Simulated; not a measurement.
# BaAs2Rh2 (I4/mmm): further runs, part 2 of 2

The steps go on from the part before.

**3. Relaxation of cell and atoms, BLYP+D4**

Input file input.yaml:

```yaml
crystal:
  lattice:
    - [-2.0306114045, 2.0306114045, 6.530150366]
    - [2.0306114045, -2.0306114045, 6.530150366]
    - [2.0306114045, 2.0306114045, -6.530150366]
  atoms:
    - { symbol: Ba, position: [0.0, 0.0, 0.0] }
    - { symbol: Rh, position: [0.25, 0.75, 0.5] }
    - { symbol: Rh, position: [0.75, 0.25, 0.5] }
    - { symbol: As, position: [0.64524083, 0.64524083, 0.0] }
    - { symbol: As, position: [0.35475917, 0.35475917, 0.0] }
hamiltonian:
  xc: blyp
  pseudopotentials: { kind: paw }
  dispersion: d4
kpoints:
  mp_grid: { grid: [9, 9, 9] }
scf:
  occupations: { method: fermi_dirac, width: 0.05 }
output:
  forces: true
  stress: true
  write_density: true
  write_potential: true
  elf: true
  volumetric_format: npy
relax:
  f_tol: 0.01
  max_steps: 40
  cell: { stress_tol: 0.05 }
```

Potentials or basis: built-in PAW.

The run is started by

```console
dft run input.yaml --threads 2 --pin off --max-ram 5632MiB --backend cpu --events-out ev --progress --plain --runs-dir out
```

What it wrote:

```text
Warning: RAYON_NUM_THREADS=2 ignored (pool sized by the plan → 2); use --threads N
basis.fft_grid_basis auto: the FFT boxes are laid along the combinations [[1, -1, 0], [0, 1, 0], [1, 0, 1]] of the cell's own vectors, 5.743, 7.134 and 4.061 Å long. The dense box has 40×48×30 points. Along the cell's own vectors, as sized, it would have 48×48×48, 1.92 times as many. Of the 16 symmetry operations that the crystal satisfies within crystal.symmetry.tolerance (time reversal apart; of a slab, those that keep its plane) the dense box along the cell's own vectors carries 16, and the one as laid loses 14 of those. basis.fft_grid_basis: typed keeps the cell's own vectors: state it where this run's energies or levels are differenced outside the engine with another run's, or held beside a run that keeps those vectors. Those combinations have planes normal to reciprocal vector 3, as the cell's own vectors have. Each planar average written beside output.write_density, output.write_potential has a row for each plane of the box: 30. The volumetric files lie along those combinations, not along the cell's own vectors: a cube or XSF file states them, and fields.json those of NumPy files.
Engine: dft, x86_64-unknown-linux-gnu
Pseudopotentials: kind: paw
Pseudopotential: Ba, paw, valence charge 10, recommended cutoff 420 eV (normal), Ba.paw
Pseudopotential: Rh, paw, valence charge 17, recommended cutoff 420 eV (normal), Rh.paw
[... 123 lines left out ...]
  k-point 2: bands = ["-64.3136", "-64.2945", "-32.3722", "-32.2801", "-32.2657", "-32.1723", "-32.1633", "-32.1388", "-21.5924", "-21.5901", "-21.5872", "-21.5861", "-21.5854", "-21.5853", "-21.5853", "-21.5844", "-21.5717", "-21.5696", "-13.9596", "0.5343", "0.7540", "0.7640", "2.6588", "3.1546", "8.8099", "9.4854", "10.0168", "10.0270", "10.0694", "10.6337", "11.1402", "11.9901", "12.0877", "12.5892", "12.6410", "12.8111", "14.5737", "14.6523", "14.9101", "16.0717", "17.3838", "17.5246", "18.0169", "18.8314", "19.1100"]
  k-point 74: bands = ["-64.3194", "-64.2889", "-32.3573", "-32.3569", "-32.1856", "-32.1852", "-32.1711", "-32.1318", "-21.5933", "-21.5897", "-21.5857", "-21.5856", "-21.5853", "-21.5849", "-21.5848", "-21.5844", "-21.5716", "-21.5702", "-13.9926", "0.4177", "0.8600", "1.0012", "2.7351", "2.7768", "8.7795", "9.2653", "9.4537", "9.6251", "10.0593", "11.0677", "11.1593", "12.1433", "13.1253", "13.1544", "13.5556", "13.6005", "13.8940", "14.6120", "15.5439", "16.0412", "16.3382", "18.2703", "18.3835", "18.5093", "18.5683"]
--- Relaxed structure (3 steps of the walk, 3 accepted, 1 SCFs on fresh bases) ---
  F+E_penalty+E_count = -28544.39936302 eV   max|allowed force component| = 1.270e-3 eV/Å   (the final SCF, on the basis selected at the relaxed cell)
  cell:  # Å, volume = 106.8433 Å³
    - [-2.0332040232356485, 2.0332040232356485, 6.4613816745482975]
    - [2.0332040232356485, -2.0332040232356485, 6.4613816745482975]
    - [2.0332040232356485, 2.0332040232356485, -6.4613816745482975]
  atoms:
    - { symbol: Ba, position: [2.656483202911912e-19, 2.656483202911912e-19, 8.091449600668096e-35] }
    - { symbol: Rh, position: [0.25, 0.75, 0.5] }
    - { symbol: Rh, position: [0.75, 0.25, 0.5] }
    - { symbol: As, position: [0.6411467646474365, 0.6411467646474365, 4.7513571132905857e-35] }
    - { symbol: As, position: [0.3588532353525636, 0.3588532353525636, 5.028411508716872e-35] }
```

Wall time 31 s (2 threads of Intel Xeon Platinum 8488C (Sapphire Rapids), shared host); peak memory 0.7 GiB.

Results:

```yaml
Free_energy: -28544.3994 eV
Relaxed_volume: 21.37 Å³/atom
Relaxed_cell: a = 7.072 Å, b = 7.072 Å, c = 7.072 Å, α = 146.58°, β = 146.58°, γ = 47.98°
Space_group_after_relaxing_to_0.05_Å: I4/mmm (No. 139)
Energy_gained_by_relaxing: 6.7 meV/atom
Ionic_steps: 4
Pressure_after_relaxing: 0.0 GPa
Band_gap_on_the_k_mesh: none (metal or under the smearing width)
```

Step by step:
```tsv
step	energy change (eV)	largest force (eV/Å)	volume (Å³)
1	0.0000	0.6760	107.71
2	-0.0268	0.2219	105.59
3	-0.0337	0.0012	106.84
4	-0.0335	0.0013	106.84
```

Final structure:
```yaml
crystal:
  lattice:
    - [-2.03320, 2.03320, 6.46138]
    - [2.03320, -2.03320, 6.46138]
    - [2.03320, 2.03320, -6.46138]
  atoms:
    - { symbol: Ba, position: [0.00000, 0.00000, 0.00000] }
    - { symbol: Rh, position: [0.25000, 0.75000, 0.50000] }
    - { symbol: Rh, position: [0.75000, 0.25000, 0.50000] }
    - { symbol: As, position: [0.64115, 0.64115, 0.00000] }
    - { symbol: As, position: [0.35885, 0.35885, 0.00000] }
```

Caveat: the plane-wave basis is chosen anew once the cell has moved, so the energies of steps on either side of that aren't comparable; pairwise dispersion overbinds metals, which lowers pressure and volume; the PAW data sets come from PBE, with cores solved anew for the run's functional, which leaves a small shift of forces and pressure.

**4. Single point, PBE**

Changes to input.yaml since step 3:

```diff
@@ -12,5 +12,4 @@
 hamiltonian:
-  xc: blyp
+  xc: pbe
   pseudopotentials: { kind: paw }
-  dispersion: d4
 kpoints:
@@ -18,3 +17,3 @@
 scf:
-  occupations: { method: fermi_dirac, width: 0.05 }
+  occupations: { method: gaussian, width: 0.015 }
 output:
@@ -22,9 +21,2 @@
   stress: true
-  write_density: true
-  write_potential: true
-  elf: true
-  volumetric_format: npy
-relax:
-  f_tol: 0.01
-  max_steps: 40
-  cell: { stress_tol: 0.05 }
+  eigenvalues: true
```

The run is started by

```console
dft run input.yaml --threads 2 --pin off --max-ram 5632MiB --backend cpu --events-out ev --progress --plain --runs-dir out
```

It took 7.8 s on 2 threads of Intel Xeon Platinum 8488C (Sapphire Rapids), shared host; peak memory 0.61 GiB.

The run converged. Its results:

| Item | Value |
| --- | --- |
| Free energy | -28471.7000 eV |
| Pressure | 1.4 GPa |
| Largest force | 0.391 eV/Å |
| Band gap on the k mesh | none (metal or under the smearing width) |

Forces in eV/Å, atoms in the order of the input:
```
Ba   0.000  0.000  0.000
Rh   0.000  0.000  0.000
Rh   0.000  0.000  0.000
As   0.000  0.000 -0.391
As   0.000  0.000  0.391
```

Stress tensor (GPa, compression positive):
```
1.58 0.00 0.00
0.00 1.58 0.00
0.00 0.00 1.18
```

Levels at points of the mesh, in eV from the Fermi level:
```csv
k point,band 35,band 36,band 37,band 38,band 39,band 40
"(0.00, 0.00, 0.00)",-0.90,-0.90,-0.18,0.21,1.91,1.91
```

**5. Summary**

```tsv
task	level	cell	smearing	gap on the mesh (eV)	pressure (GPa)	relaxed volume (Å³/atom)
relaxation of cell and atoms	BLYP+D3(BJ)	relaxed	fermi-dirac 0.05 eV	-	0.0	20.95
relaxation of cell and atoms	BLYP+D4	relaxed	fermi-dirac 0.05 eV	none	0.0	21.37
single point	PBE	as given	gaussian 0.015 eV	none	1.4	-
```

Alike in all rows: potentials or basis built-in PAW; no spin polarisation; k mesh 9 × 9 × 9; cutoff (eV) 420.

Caveats: the plane-wave basis is chosen anew once the cell has moved, so the energies of steps on either side of that aren't comparable (some runs); the PAW data sets come from PBE, with cores solved anew for the run's functional, which leaves a small shift of forces and pressure (some runs); pairwise dispersion overbinds metals, which lowers pressure and volume (some runs).

Absolute energies hang on the potentials; compare differences alone.
